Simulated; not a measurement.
## A series in volume per atom on SnS

All results are calculated. Periodic Kohn-Sham DFT of a crystal at fixed atoms; pressure and stress are positive in compression; the energy is the free energy less that of spherical unpolarised free atoms; site moments are those in the method's own spheres, positive along +z.

Cell of the first row (space group Fm-3m, No. 225):
```
CELL_PARAMETERS angstrom
0.00000 2.84080 2.84080
2.84080 0.00000 2.84080
2.84080 2.84080 0.00000
ATOMIC_POSITIONS crystal
Sn 0.50000 0.50000 0.50000
S 0.00000 0.00000 0.00000
```

Settings of every row: method all-electron PAW; functional PBEsol; relativity scalar; k mesh 9x9x9; filling fermi-dirac; smearing width 0.03 eV; nucleus gaussian.

Atom start moment: 0 on all atoms.

Limits of some rows: small gap, it may come from the mesh (row 5).

```
row  volume per atom (Å³)  pressure (GPa)
  1                22.926           2.153
  2                23.413               ?
  3                23.901          -0.537
  4                24.145          -1.126
  5                24.389          -1.684
  6                24.633          -2.213
  7                24.877          -2.715
  8                25.365          -3.642
  9                25.852          -4.476
```

Question: what pressure should row 2 give?

Worked fit of pressure. Take u = (V_r/V)^(2/3) − 1 with V_r = 24.511 Å³ an atom, which is twice the finite (Eulerian) strain; such expansions in the strain, on which the Birch-Murnaghan equation of state is built, carry the rest volume and the bulk modulus. The shown rows have u = 0.04557, 0.01694, 0.01008, 0.00333, -0.0033, -0.00983, -0.02257, -0.03489. Least squares give pressure = −1.9519 + 79.745 × u + 218.6 × u² + 180 × u³ GPa; a parabola predicts inner rows, each left out in turn, worse (root mean square 0.0027 against 0.00057 GPa). All shown rows lie on it to the printed digit. The pressure vanishes at u = 0.0230, or V = 23.69 Å³ an atom, and there the bulk modulus at fixed shape and fractions is B = −V dP/dV = (2/3)(1 + u) dP/du = 61.4 GPa. The withheld row has u = 0.03103, so the fit gives −1.9519 + 79.745 × (0.03103) + 218.6 × (0.03103)² + 180 × (0.03103)³ = 0.738 GPa.

The calculation gave 0.737 GPa. The fit lies 0.001 GPa (0.015 % of the column's range) above it, one unit of the last digit.

Run times: 9 timed runs behind this (inputs of 2 atoms) needed 4.6 to 9.3 s of wall time each (median 4.7 s), on one thread of Arm Neoverse V1. Launch command: `dft run input.yaml --threads 1 --pin off --max-ram 3072MiB --backend cpu --events-out ev --progress --plain --runs-dir out`. The hosts were shared, and the program was a development build.
